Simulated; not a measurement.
**How much do the gradients of NaLiSi2H4O7 depend on the method?**

Cell: a Materials Project structure (computed, not necessarily an observed phase), atoms as given.

Space group C2/c (No. 15); a = 14.5648, b = 8.4190, c = 5.1256 Å, β = 96.68°.

```csv
site,Wyckoff,site symmetry,x,y,z
Na,4e,2,0.5000,0.6461,0.7500
Li,4e,2,0.5000,0.0098,0.7500
Si,8f,1,0.6867,0.0972,0.5536
H9,8f,1,0.8482,0.8995,0.5249
H13,8f,1,0.4168,0.3047,0.7299
O17,8f,1,0.5772,0.1292,0.5116
O21,8f,1,0.7207,0.0454,0.8624
O25,4c,-1,0.2500,0.7500,0.5000
O27,8f,1,0.4134,0.3912,0.5991
```

One atom of each set is listed; the run and its k-mesh use a cell of 30 atoms with edges of 8.41, 8.41, 5.13 Å.

First run. All values are calculated (DFT, PBE, plane waves and PAW, scalar-relativistic, 420 eV cutoff, Γ-centred 3×3×4 k-points, Fermi–Dirac smearing 0.02 eV), not measured.

| site | V_zz (10²¹ V/m²) | η |
| --- | --- | --- |
| Na | 1.14 | 0.99 |
| Li | -0.048 | 0.20 |
| Si | -3.15 | 0.14 |
| H9 | 3.58 | 0.11 |
| H13 | 3.40 | 0.13 |
| O17 | 4.43 | 0.33 |
| O21 | 8.21 | 0.55 |
| O25 | 10.22 | 0.06 |
| O27 | -14.07 | 0.85 |

Second run. The same atoms and settings, except that the functional is r2SCAN and the cutoff is 500 eV.

Problem. What does the second run give?

Solution. 

```csv
site,V_zz,η,change of V_zz
Na,1.18,0.99,+0.04
Li,-0.046,0.14,0.00
Si,-3.19,0.13,-0.04
H9,3.50,0.11,-0.08
H13,3.32,0.14,-0.08
O17,4.37,0.30,-0.06
O21,8.13,0.54,-0.08
O25,10.08,0.06,-0.14
O27,-14.42,0.84,-0.35
```

The largest change of V_zz is on O27, from -14.07 to -14.42. In per cent, |V_zz| changes by +3 on Na, +1 on Si, -3 to -2 on H, -1 to +3 on O (all sites that start above 0.5).

The lattice is static: at room temperature water may turn and average the couplings of its hydrogen.
For the first run: The largest force is 0.3 eV/Å, so the atoms aren't at the calculated equilibrium and relaxing them would move these values.
For the second run: At this cell the principal stresses reach 5 GPa in size with r2SCAN, which can matter for small gradients. The largest force is 0.6 eV/Å, so the atoms aren't at the calculated equilibrium and relaxing them would move these values.

Cost: of two timed runs behind this (inputs of 30 atoms), the shorter needed 46 s of wall time and the longer 94 s, on one thread of Arm Neoverse V1. Launch command: `dft run input.yaml --threads 1 --pin off --max-ram 2560MiB --backend cpu --events-out ev --progress --plain --runs-dir out`. The hosts were shared, so the times are rough. The program was a development build.
